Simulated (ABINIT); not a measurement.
LaN, 4 atoms in the cell. Symmetry: P4/nmm, No. 129, tetragonal system. The conventional cell has a = 4.458 Å, b = 4.458 Å, c = 3.756 Å, α = 90.00°, β = 90.00°, γ = 90.00°. Around La (site symmetry 4mm) lie 4 N at 2.44 Å. Around N (site symmetry -4m2) lie 4 La at 2.44 Å. The cell comes from a database or a generator and needn't be the stable form of this composition.

- Program: ABINIT 10.8.3 (patched build)
- Task: dielectric tensor
- Functional: LDA
- Potentials or basis: JTH PAW LDA v2.0
- Cutoff: 707 eV
- k mesh: 4 × 4 × 6, shifted
- Occupations: fixed
- Spin: no spin polarisation
- Stop of the response cycle (tolvrs): 1e-08
- Acoustic sum rule (asr): 1
- Fine-grid cutoff: 1306.15 eV

Potentials or basis: JTH PAW LDA v2.0.

Command:

```console
$ abinit run.abi > log 2>&1
$ mrgddb < mrgddb.in > mrgddb.log 2>&1
$ anaddb anaddb.abi > anaddb.log 2>&1
```

Hardware: 1 thread of Arm Neoverse V2 (shared host).

Problem. How long does it take, and how much memory?

Solution. Run time: 11 min on 1 thread of Arm Neoverse V2, with other jobs on the host, peak memory 0.62 GiB. Counts: scf iterations 107, mpi ranks 1, k points 9, bands 16, plane waves 3205.
